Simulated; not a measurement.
Ga2AsP:

```
As Ga P
1.0
     1.96511    1.13456    6.41726
    -1.96511    1.13456    6.41726
     0.00000   -2.26911    6.41726
As Ga P
1 2 1
Cartesian
  0.0000 0.0000 16.8466
  0.0000 0.0000 9.5779
  0.0000 0.0000 0.0471
  0.0000 0.0000 7.2190
```

The cell comes from a database or a generator and needn't be the stable form of this composition.

Program: an electronic-structure code. Alike in all runs: potentials or basis built-in PAW; no spin polarisation; cell as given; k mesh 8 × 8 × 8.

Question: Order these runs on this cell by their band gap on the k mesh, lowest first.
A. level PBE; cutoff (eV) 420; smearing fixed
B. level LDA; cutoff (eV) 420; smearing fermi-dirac 0.05 eV; points for each segment of the path 14
C. level r2SCAN; cutoff (eV) 500; smearing fermi-dirac 0.05 eV; points for each segment of the path 14

Answer: B (0.80 eV), A (1.00 eV), C (1.46 eV).

A k mesh can miss the band edges.

Run times: 3 timed runs behind this (inputs of 4 atoms) took 28 s to 3.6 min of wall time each, on one thread of Intel Xeon at 2.3 GHz. The hosts were shared, so the times are rough. The program was a development build.
